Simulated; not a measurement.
Zr₃Ag: do energies and stresses tell the same story?

These are results of DFT r2SCAN, scalar-relativistic, plane waves, PAW, not measurements.

Plane waves to 500 eV, a k mesh through Γ of 10×10×10 on the computed 4-atom cell and Gaussian smearing (0.10 eV); no spin polarisation.

Relaxed cell: Pm-3m, a = 4.398 Å, b = 4.398 Å, c = 4.398 Å, α = 90.00°, β = 90.00°, γ = 90.00°, 4 atoms in the primitive cell. Whether it is the stable form of this composition wasn't checked.

Energies at zero smearing and pressures from the stress tensor, at volumes with shape and atoms relaxed:
```csv
V (Å³/atom),E − E(first) (meV/atom),P (GPa)
19.985,0.00,7.08
20.623,-20.20,3.27
21.261,-26.30,0.01
21.899,-20.35,-2.79
22.537,-4.08,-5.20
```

**Question.** Check P = −dE/dV between neighbouring volumes, and get the bulk modulus from the pressures alone.

**Answer.** With 1 eV/Å³ = 160.2 GPa:
```json
{"middle V (Å³/atom)": "20.304", "−ΔE/ΔV (GPa)": "5.074", "mean P (GPa)": "5.173"}
{"middle V (Å³/atom)": "20.942", "−ΔE/ΔV (GPa)": "1.533", "mean P (GPa)": "1.638"}
{"middle V (Å³/atom)": "21.580", "−ΔE/ΔV (GPa)": "-1.495", "mean P (GPa)": "-1.393"}
{"middle V (Å³/atom)": "22.218", "−ΔE/ΔV (GPa)": "-4.086", "mean P (GPa)": "-3.995"}
```

The two differ by 0.11 GPa at most. The mean of two end pressures misses the average over a step by about ΔV² P″/12, up to 0.05 GPa here; with that taken off 0.07 GPa remains. The stress is the derivative of the free energy, not of the energy at zero smearing, and with free energies 0.00 GPa remains. Around V = 21.261 Å³/atom, the two neighbours give B = −V ΔP/ΔV = 21.261 × 6.06 / 1.276 = 101.0 GPa, against B0 = 101.0 GPa from the Birch–Murnaghan fit of the energies.

Wall time of the runs with 4 atoms in the input, where recorded: r2SCAN fixed-volume relaxation (4 runs), 80 s to 2 min each; r2SCAN single point, 2.7 min; r2SCAN cell relaxation, 5.7 min. They ran on one thread of Arm Neoverse V1. Launch command: `dft run input.yaml --threads 1 --pin off --max-ram 2560MiB --backend cpu --events-out ev --progress --plain --runs-dir out`. Each time covers all that its run computed. The hosts were shared with other jobs. The program was a development build.
